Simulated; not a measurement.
## FePt₃

The computed numbers are results of PBE, scalar-relativistic (collinear spin) in a plane-wave PAW code at 420 eV, 10×10×5 k-mesh, Gaussian smearing of 0.05 eV; PAW files: the program's generated set soft_2.

```yaml
crystal:
  lattice:
    - [3.89192, 0.00000, 0.00000]
    - [0.00000, 3.91158, 3.91158]
    - [0.00000, 0.00000, 7.82315]
  atoms:
    - { symbol: Fe, position: [0.00000, 0.00000, 0.00000] }
    - { symbol: Pt, position: [0.00000, 0.50000, 0.00000] }
    - { symbol: Pt, position: [0.50000, 0.00000, 0.25000] }
    - { symbol: Pt, position: [0.50000, 0.50000, 0.75000] }
    - { symbol: Fe, position: [0.00000, 0.00000, 0.50000] }
    - { symbol: Pt, position: [0.00000, 0.50000, 0.50000] }
    - { symbol: Pt, position: [0.50000, 0.00000, 0.75000] }
    - { symbol: Pt, position: [0.50000, 0.50000, 0.25000] }
```

The chain of runs began from a cell as deposited in COD, expanded in volume.

Magnetic state: antiferromagnetic, site spin moments Fe 3.31, -3.31 μB.

The geometry was relaxed with PBE and stays fixed; the gap of the first row includes a band path, the others are on their meshes. A negative pressure means that the level wants a smaller cell.

```
 level   k-mesh  gap (eV)  P (GPa)  largest spin moment (μB)  rough cost (core-min)
   PBE  10×10×5     metal      0.0                      3.31                      –
   LDA  10×10×5     metal    -15.3                      3.22                      –
PBEsol  10×10×5     metal     -9.6                      3.31                      –
```

(1) And under r²SCAN (10×10×5, 500 eV): gap, the largest spin moment, pressure?

Answer:

(1) Gap zero (metallic), pressure -4.1 GPa, largest spin moment 3.61 μB; cost of the order of 8 core-minutes.

**Reading the ladder.**

To first order a pressure P at this geometry moves the equilibrium volume by ΔV/V ≈ P/B0, with B0 = 227 GPa from PBE's equation of state: r²SCAN −4.11/227.1 = −1.8 %, about 14.6 Å³/atom; PBEsol −9.58/227.1 = −4.2 %, about 14.3 Å³/atom; LDA −15.32/227.1 = −6.7 %, about 13.9 Å³/atom (from 14.89). These are estimates, not relaxations, and those over 6 % overshoot where the cell shrinks, since it stiffens.

The pressures rise from LDA over PBEsol to PBE. The gradient terms favour an uneven density and so weaken the binding; PBEsol's are smaller than PBE's, and LDA has none.

No row holds spin–orbit coupling, which matters for elements this heavy.

The run wasn't fully tested for a lower electronic state.

Levels after the first row that show no cost went on from its state.

Pressures are a third of the stress tensor's trace; costs are rough, on shared cores (Arm Neoverse V2).
